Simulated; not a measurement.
**Debugging a calculation of SiO2**

Intended: SiO2, PBE, plane waves and PAW. The input:

```yaml
crystal:
  lattice:
    - [3.9755720963, 2.29529762, 2.6165425814]
    - [-3.9755720963, 2.29529762, 2.6165425814]
    - [0.0, -4.59059524, 2.6165425814]
  atoms:
    - { symbol: Si, position: [0.71567092, 0.28432908, 0.5] }
    - { symbol: Si, position: [0.5, 0.71567092, 0.28432908] }
    - { symbol: Si, position: [0.28432908, 0.5, 0.71567092] }
    - { symbol: O, position: [0.30948823, 0.69051177, 0.5] }
    - { symbol: O, position: [0.5, 0.30948823, 0.69051177] }
    - { symbol: O, position: [0.69051177, 0.5, 0.30948823] }
    - { symbol: O, position: [0.0, 0.333518335, 0.666481665] }
    - { symbol: O, position: [0.666481665, 0.0, 0.333518335] }
    - { symbol: O, position: [0.333518335, 0.666481665, 0.0] }
basis:
  ecutwfc: 420
kpoints:
  mp_grid: { grid: [6, 6, 6] }
hamiltonian:
  xc: pbe
  hubbard: { sites: [{ species: O, l: d, u_eff: 4.0 }] }
scf:
  occupations: { method: gaussian, width: 0.02 }
output:
  forces: true
  stress: true
  eigenvalues: true
```

Command:

```bash
dft run input.yaml --threads 2 --pin off --max-ram 5120MiB --backend cpu --events-out ev --progress --plain --runs-dir out
```

The program printed:

```text
Error: inconsistent input (hamiltonian.hubbard.sites[].l, hamiltonian.hubbard.sites[].shell): the file of O doesn't list 3d, and it can't be added: PBE doesn't bind the shell 3d of the free atom, whose level lies at +0.76 eV. Type an atom or ion with it (hamiltonian.pseudopotentials.projection_atoms), take another file or name another shell
```

Problem. Why did this happen?

Solution. The fault is a Hubbard U on a shell that the atom lacks. The term needs an orbital to project on. The cure is the entry removed.

Fix:

```diff
 hamiltonian:
-  hubbard: { sites: [{ species: O, l: d, u_eff: 4.0 }] }
```

With the mended input the run converges and gives a pressure of 4.06 GPa, a largest force of 0.421 eV/Å, a gap on the mesh of 5.72 eV.

The mended run took 4.5 s on 2 threads of Intel(R) Xeon(R) 6975P-C (Granite Rapids), on a shared host, peak memory 0.46 GiB.

This form isn't the usual stable structure of the compound.